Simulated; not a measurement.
**A run on YOF that went wrong**

Someone meant to compute YOF with PBE, plane waves and PAW and wrote this input.

```yaml
crystal:
  lattice:
    - [3.83226895, 0.0, 0.0]
    - [0.0, 3.83226895, 0.0]
    - [0.0, 0.0, 5.44665878]
  atoms:
    - { symbol: "Y", position: [0.5, 0.0, 0.71147552] }
    - { symbol: "Y", position: [0.0, 0.5, 0.28852448] }
    - { symbol: O, position: [0.0, 0.0, 0.5] }
    - { symbol: O, position: [0.5, 0.5, 0.5] }
    - { symbol: F, position: [0.5, 0.5, 0.0] }
    - { symbol: F, position: [0.0, 0.0, 0.0] }
basis:
  ecutwfc: 420
kpoints:
  mp_grid: { grid: [6, 6, 4] }
hamiltonian:
  xc: pbe
  hubbard: { sites: [{ species: Fe, l: d, u_eff: 4.0 }] }
scf:
  occupations: { method: gaussian, width: 0.02 }
output:
  forces: true
  stress: true
  eigenvalues: true
```

Command:

```bash
dft run input.yaml --threads 1 --pin off --max-ram 2560MiB --backend cpu --events-out ev --progress --plain --runs-dir out
```

The program printed:

```text
Error: inconsistent input (hamiltonian.hubbard.sites[].species, crystal.atoms): hamiltonian.hubbard: Fe is not a species of this cell
```

Problem. Why did this happen?

Solution. The fault is a Hubbard U on a species that isn't in the cell. The entry names no atom of the cell. The cure is the entry removed.

Fix:

```diff
 hamiltonian:
-  hubbard: { sites: [{ species: Fe, l: d, u_eff: 4.0 }] }
```

The mended run converges, with a gap on the mesh of 5.15 eV, a pressure of 3.02 GPa.

Time of the mended run: 3.4 s on 1 thread of Intel(R) Xeon(R) Platinum 8488C (Sapphire Rapids), on a shared host, peak memory 0.42 GiB.